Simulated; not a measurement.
**BaTiO3 (Amm2), ideal shear of a crystal plane**

Method: DFT PBE, scalar-relativistic, plane waves, PAW. The runs took a 420 eV cutoff, a Γ-centred 7×7×3 mesh and Gaussian smearing (0.05 eV). No spin polarisation. Energies are free energies at this smearing, counted from the undisturbed cell; pressure is positive in compression.

Zero of the scan (relaxed at this level; it needn't be the usual structure):

```
Ba Ti O
1.0
     0.00000    2.89056   -2.91590
    -3.97239    0.00000    0.00000
     0.00000    8.67167    8.74770
Ba Ti O
3 3 9
Direct
  0.98840 0.00000 0.92072
  0.98840 0.00000 0.25405
  0.98840 0.00000 0.58738
  0.47219 0.50000 0.09279
  0.47219 0.50000 0.42612
  0.47219 0.50000 0.75945
  0.51271 0.00000 0.07928
  0.51271 0.00000 0.41261
  0.51271 0.00000 0.74595
  0.02363 0.50000 0.08124
  0.02363 0.50000 0.41457
  0.02363 0.50000 0.74790
  0.50684 0.50000 0.24231
  0.50684 0.50000 0.57564
  0.50684 0.50000 0.90897
```

The cut lies on the cell's a–b face, a (0 1 1) plane (indices in the standard cell, whose axes needn't be the Cartesian ones shown) of area 16.31 Å², between layers 1.95 Å apart. Vector c is tilted by f times 1·a + 0·b (length 4.106 Å) with the atoms' Cartesian places fixed: one unrelaxed fault a cell. The traction is dγ/du, the slope of γ against the slip u in Å.

| f | γ (mJ/m²) | traction (GPa) |
| --- | --- | --- |
| 0.0000 | 0 | 0.0 |
| 0.1000 | 360 | 17.9 |
| 0.2000 | 1477 | 36.1 |
| 0.3000 | 3215 | 45.9 |
| 0.4000 | 4924 | 32.6 |
| 0.6000 | 4648 | -36.3 |
| 0.8000 | 1351 | -32.4 |

Task: Read off the first barrier and the stress needed to climb it, and compare with Frenkel's sinusoid.

Result: The traction changes sign between f = 0.400 and 0.600, so by linear interpolation the first maximum lies at f = 0.495, a slip of 2.03 Å, with γ ≈ 5500 mJ/m², which stands in for the unstable fault energy γ_us, and the steepest sampled slope before it is 45.9 GPa. A sinusoid γ = γ_us sin²(πu/λ) with its maximum there has λ = 4.06 Å and a largest slope πγ_us/λ = 42.5 GPa (1 mJ/m² per Å = 0.01 GPa).

Task: Is there a metastable fault on this line?

Result: Apart from points where γ returns to about zero, no local minimum shows among the samples, so at this sampling the line offers no fault for a dislocation to split on; a fault can still lie off the line.

The cut is rigid; relaxing the faces lowers these energies and usually the stresses.

Cost: 7 runs of about 13 core-minutes in all, on Intel Xeon Processor @ 2.50GHz (Skylake/Cascade Lake) (shared hosts).